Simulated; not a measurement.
Set up this calculation, as the native input.

```
Task                : single point
Functional          : PBE
Potentials or basis : built-in PAW
Cutoff              : 420 eV (not typed: the program's choice for these potentials)
k mesh              : 11 × 11 × 6
Occupations         : fermi-dirac, width 0.05 eV
Spin                : no spin polarisation
```

Crystal: NiO2.

```xyz
3
Lattice="2.7988 0.0000 0.0000 -1.3994 2.4238 0.0000 0.0000 0.0000 4.6183" Properties=species:S:1:pos:R:3 pbc="T T T"
Ni    0.0000    0.0000    2.3091
O     0.0000    1.6159    1.3576
O     1.3994    0.8079    3.2607
```

The cell comes from a database or a generator and needn't be the stable form of this composition.

One way to write it, as run:

input.yaml

```yaml
crystal:
  lattice:
    - [2.798781865, 0.0, 0.0]
    - [-1.3993909325, 2.4238161948, 0.0]
    - [0.0, 0.0, 4.618273]
  atoms:
    - { symbol: Ni, position: [0.0, 0.0, 0.5] }
    - { symbol: O, position: [0.3333333333, 0.6666666667, 0.293961] }
    - { symbol: O, position: [0.6666666667, 0.3333333333, 0.706039] }
hamiltonian:
  xc: pbe
  pseudopotentials: { kind: paw }
kpoints:
  mp_grid: { grid: [11, 11, 6] }
scf:
  occupations: { method: fermi_dirac, width: 0.05 }
output:
  forces: true
  stress: true
  eigenvalues: true
```

Potentials or basis: built-in PAW.

Command:

```bash
$ dft run input.yaml --threads 2 --pin off --max-ram 5632MiB --backend cpu --events-out ev --progress --plain --runs-dir out
```

Results of the run:

The pressure is 2.9 GPa and the largest force is 0.042 eV/Å. The band gap on the k mesh is 0.96 eV, indirect (least direct gap 1.22 eV).

Caveat: odd divisions of the mesh miss points on the zone boundary, where band edges often lie, so the gap on the mesh can be too wide; the pressure holds a Pulay correction of +0.9 GPa for the finite cutoff.

It took 1.4 s on 2 threads of Arm Neoverse V2, on a shared host, peak memory 0.32 GiB.
